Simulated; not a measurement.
AlAs (F-43m) on a mismatched substrate

```yaml
crystal:
  lattice:
    - [2.83733, 2.83733, 0.00000]
    - [-2.83733, 2.83733, 0.00000]
    - [0.00000, 2.83733, 2.83733]
  atoms:
    - { symbol: Al, position: [0.00000, 0.00000, 0.00000] }
    - { symbol: As, position: [0.75000, 0.25000, 0.50000] }
```

This cell was relaxed by PAW under PBEsol. A film on a (001) substrate is mimicked by stretching x and y by ε∥; the length along z and the atoms then relax by PAW (default files of the program, cutoff 420 eV, stress met within about 0.05 GPa). Stress and levels come from PBEsol, all-electron LAPW, with spin-orbit coupling; k mesh 8×8×8, fixed occupations, basis error target 0.5 meV/atom. Conduction levels are in eV over the valence top, at fixed fractional wave vectors; spin-orbit pairs are averaged.

| ε∥ (%) | ε⊥ (%) | σ∥ (GPa, tension positive) | X ⊥ z | X ∥ z | Γ | L (oblique) | 2nd valence level at Γ | 3rd |
| --- | --- | --- | --- | --- | --- | --- | --- | --- |
| -2.0 | 1.964 | -2.28 | 1.074 | 1.273 | 1.887 | 1.922 | -0.105 | -0.409 |
| -1.0 | 0.993 | -1.09 | 1.160 | 1.258 | 1.851 | 1.949 | -0.060 | -0.345 |
| -0.5 | 0.475 | -0.54 | 1.203 | 1.250 | 1.833 | 1.955 | -0.031 | -0.320 |
| 0.0 | 0.000 | 0.02 | 1.244 | 1.244 | 1.809 | 1.954 | 0.000 | -0.302 |
| 0.5 | -0.477 | 0.56 | 1.251 | 1.205 | 1.751 | 1.916 | -0.033 | -0.320 |
| 1.0 | ? | ? | ? | ? | ? | ? | ? | ? |
| 2.0 | -2.064 | 2.03 | 1.260 | 1.074 | 1.572 | 1.772 | -0.143 | -0.400 |

The last two columns are counted from the highest valence level at Γ.

Problem. How does the film contract along z, and how stiff is it in the plane?

Solution. Quadratic fits through the 6 rows shown have slopes dε⊥/dε∥ = -1.004 and dσ∥/dε∥ = 107.8 GPa at zero strain. Elasticity asks −2C12/C11 = -1.008 and C11 + C12 − 2C12²/C11 = 107.6 GPa, from PAW constants C11 = 108.0, C12 = 54.4 GPa. At the level of the σ∥ column the films keep up to 0.03 GPa along z against the unstrained cell, and the constants are scalar-relativistic PAW values, so part of the difference is the change of level.

Problem. Which shear deformation potential b does the valence splitting give?

Solution. The two upper pairs split by 2|b||ε⊥ − ε∥|: 0.0307 eV at ε⊥ − ε∥ = 0.00975 and 0.0329 eV at -0.00977. The mean of the two sides cancels the leading coupling to the split-off band: |b| = 1.63 eV.

Problem. And the uniaxial potential of the lowest valleys?

Solution. The valley along z moves against those in the plane by Ξu(ε⊥ − ε∥): from 0.0473 to -0.0463 eV between the two smallest strains, so Ξu = 4.79 eV.

Problem. Fill the row at ε∥ = 1.0 %.

Solution. The fits give ε⊥ = -1.015 % and σ∥ = 1.06 GPa. Computed: ε⊥ (%) = -1.018, σ∥ (GPa, tension positive) = 1.06, X ⊥ z = 1.255, X ∥ z = 1.160, Γ = 1.694, L (oblique) = 1.873, 2nd valence level at Γ = -0.069, 3rd = -0.344. The levels have a kink at zero strain, where another valence state takes the top, so one parabola doesn't fit them.

Problem. What is the slope of the gap under small compression and under small tension?

Solution. dE_g/dε∥ is 82 meV per % on the compressed side and -78 on the stretched side, so the gap falls either way. The lowest conduction level lies at X ⊥ z under the strongest compression and at X ∥ z under the strongest tension.

Keep in mind: the frozen-core PAW files of the relaxations were fitted under PBE, their cores solved anew for this functional; semilocal gaps are low, and the spacing of valleys can be off by tenths of an eV; levels are read at fixed fractional k, so an edge that moves off these points is missed.

Run times: 15 timed runs behind this (inputs of 2 atoms) took 2.8 to 50 s of wall time each (median 11 s), on 2 threads of Arm Neoverse V1 or Intel Xeon 6975P-C (Granite Rapids). For example: PBEsol relaxation (7 runs), 2.8 to 6.8 s each; PBEsol elastic-constant run, 11 s. Launch command: `dft run input.yaml --threads 2 --pin off --max-ram 5120MiB --backend cpu --events-out ev --progress --plain --runs-dir out`. Each time covers all that its run computed. The hosts were shared, and the program was a development build.
